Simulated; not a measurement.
GdTe (P-6m2); volume scaled by 0.7.

```
CELL_PARAMETERS angstrom
3.67730 0.00000 0.00000
-1.83865 3.18463 0.00000
0.00000 0.00000 3.64506
ATOMIC_POSITIONS crystal
Gd 0.00000 0.00000 0.50000
Te 0.66667 0.33333 0.00000
```

The reference geometry is a structure from the Materials Project; nothing is relaxed.

Settings: LDA, 9×9×8 k mesh, Fermi–Dirac smearing of 0.08 eV. PAW means the program on its default frozen-core files. Site moments are integrated in spheres about the atoms. Start moments (μB): Gd1 7.

Iteration by iteration:

| iteration | Harris–Foulkes energy less the last (meV) | density residual (eV) | M (μB) | ∫|m| (μB) |
| --- | --- | --- | --- | --- |
| 1 | -883.138 | 2.9e+00 | 7.0573 | 7.0815 |
| 2 | -311.075 | 1.3e+00 | 7.0903 | 7.1101 |
| 3 | 77.021 | 1.8e-01 | 7.1645 | 7.1855 |
| 4 | 93.549 | 2.7e-02 | 7.2695 | 7.2914 |
| 5 | 20.341 | 1.2e-02 | 7.3803 | 7.4071 |
| 6 | 6.143 | 2.9e-03 | 7.4813 | 7.5209 |
| 7 | -0.024 | 1.2e-04 | 7.4557 | 7.4917 |
| 8 | 0.000 | 1.9e-05 | 7.4541 | 7.4901 |
| 9 | 0.000 | 1.2e-06 | 7.4550 | 7.4912 |
| 10 | 0.000 | 5.0e-08 | 7.4545 | 7.4907 |
| 11 | 0.000 | 3.8e-08 | 7.4543 | 7.4904 |

Site moments (μB): Gd1 7.04, Te2 0.00. Cell moment 7.45 μB.

The PAW files were made with PBE; the program remakes their cores once for the run's functional and then keeps them frozen. Without U a semilocal functional puts the f levels too near the Fermi level, which can change moments and the order of magnetic states; site and cell moments are spin moments. Under strong compression frozen cores are worth checking against an all-electron run. Spin–orbit coupling is left out although heavy atoms are present. With open f shells a run can end in a state that isn't the lowest. These are results for the start and cell typed. The real compound can order otherwise, in a larger cell, or not at all, since semilocal functionals at zero temperature often overstate magnetism.

The run behind this (2 atoms in its input) took 18 s (wall time) on one thread of Arm Neoverse V2, with a peak memory of 0.46 GiB. The command was `dft run input.yaml --threads 1 --pin off --max-ram 3072MiB --backend cpu --events-out ev --progress --plain --runs-dir out`. The host was shared, so the time is rough. The program was a development build.
